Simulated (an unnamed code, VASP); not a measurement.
Fe: VASP beside the unnamed code

```
CELL_PARAMETERS angstrom
2.44716 0.00000 0.00000
1.21706 2.38971 0.00000
0.00735 -0.00016 4.32932
ATOMIC_POSITIONS crystal
Fe 0.13700 0.22948 0.25000
Fe 0.86300 0.77052 0.75000
```

Change from the starting cell: volume scaled by 1.04.

Alike in both runs: task single point; functional PBE; k mesh 12 × 11 × 6; occupations fermi-dirac, width 0.05 eV; collinear spin, ferromagnetic start.

|  | VASP | unnamed code |
| --- | --- | --- |
| version | VASP 6.6.1 | unnamed code |
| potentials or method | VASP PAW PBE potentials, release 64 (Fe) | unnamed-code PAW |
| plane-wave cutoff (eV) | 520 | 420 |
| valence electrons in the cell | 16 | 32 |

The unnamed code gave:

| Property | Result |
| --- | --- |
| gap on the k mesh at the Fermi level (eV) | none |
| pressure (GPa) | -7.8 |
| largest component of the traceless stress (GPa) | 0.74 |
| rms of the force components (eV/Å) | 0.038 |
| net moment per atom (μB) | 2.60 |
| size of the moment on the site where the two differ most (μB) | 2.63 |

**Question.** Which values does VASP return?

**Answer.** gap on the k mesh at the Fermi level (eV): none; pressure (GPa): -7.9; largest component of the traceless stress (GPa): 0.76; rms of the force components (eV/Å): 0.036; net moment per atom (μB): 2.61; size of the moment on the site where the two differ most (μB): 2.61.

Site moments also hang on the region over which each program counts them. Atom by atom the forces differ by 0.002 eV/Å (rms over components). A gap of «none» marks a metal or a gap that the smearing closes. The two sets of potentials don't hold the same shells in valence.

Run times:

- unnamed code: 61 s of wall time on 1 thread of an Arm Neoverse N1, started by `dft run input.yaml --threads 1 --pin off --max-ram 2560MiB --backend cpu --events-out ev --progress --plain --runs-dir out`.

Each time is that of a single run on a shared host, so it is rough. A run may also have computed things that aren't shown. The unnamed code was a development build.
